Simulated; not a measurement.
Runs of the program on HgTe. Symmetry: Fm-3m, No. 225, cubic system. The conventional cell has a = 6.360 Å, b = 6.360 Å, c = 6.360 Å, α = 90.00°, β = 90.00°, γ = 90.00°. Hg (site symmetry m-3m) is surrounded by 6 Te at 3.18 Å. Around Te (site symmetry m-3m) lie 6 Hg at 3.18 Å. Measurements of this composition are mostly on another form, of space group No. 216.

```csv
task,level,spin,cell,k mesh,points for each segment of the path,atoms under strain,gap on the mesh (eV),pressure (GPa),relaxed volume (Å³/atom)
band structure,LDA,off,as given,7 × 7 × 7,14,-,none,-7.8,-
relaxation of cell and atoms,PBEsol,off,relaxed,7 × 7 × 7,-,-,none,0.0,27.03
band structure,LDA,"SOC, no magnetisation",as given,5 × 5 × 5,14,-,none,-7.8,-
band structure,PBEsol,off,as given,7 × 7 × 7,14,-,none,-6.5,-
relaxation of cell and atoms,LDA,off,relaxed,7 × 7 × 7,-,-,none,0.0,(a)
elastic constants,PBEsol,off,as given,5 × 5 × 5,-,clamped,none,-6.3,-
phonons,PBEsol,off,as given,5 × 5 × 5,-,-,none,-,-
```

Alike in all rows: potentials or basis built-in PAW; cutoff (eV) 420; smearing fermi-dirac 0.05 eV.

Problem. Estimate the missing entries.

Solution. (a) 26.21.

Caveats: the PAW data sets come from PBE, with cores solved anew for the run's functional, which leaves a small shift of forces and pressure; spin-orbit coupling is left out, which moves the levels of the heavy elements (some runs); the volume moved by over 15 % (some runs); the plane-wave basis is chosen anew once the cell has moved, so the energies of steps on either side of that aren't comparable (some runs); the volume moved by -16 % from the deposited cell, more than functionals usually miss (some runs); the volume moved by -19 % from the deposited cell, more than functionals usually miss (some runs); the cell is more than 3 GPa from zero pressure, which shifts response properties (some runs).

A k mesh can miss the band edges, and rows without SOC leave out spin-orbit coupling on Hg, Te.

A gap of «none» marks a metal or a gap under the smearing width.

Runs at the PBE level aren't shown here.

Wall-clock times: PBEsol band structure (2 atoms), 3.3 s; PBEsol phonon run, 3.9 s; PBEsol elastic-constant run (2 atoms), 4.2 s; LDA band structure (2 atoms), 4.6 s; PBEsol cell relaxation (2 atoms), 5 s; LDA cell relaxation (2 atoms), 6.2 s; LDA band structure with spin-orbit coupling (2 atoms), 25 s. They ran on 2 threads of Arm Neoverse V1 or Arm Neoverse V2. Launch command: `dft run input.yaml --threads 2 --pin off --max-ram 5632MiB --backend cpu --events-out ev --progress --plain --runs-dir out`. This isn't a like-for-like benchmark. The hosts were shared, so the times are rough. The program was a development build.
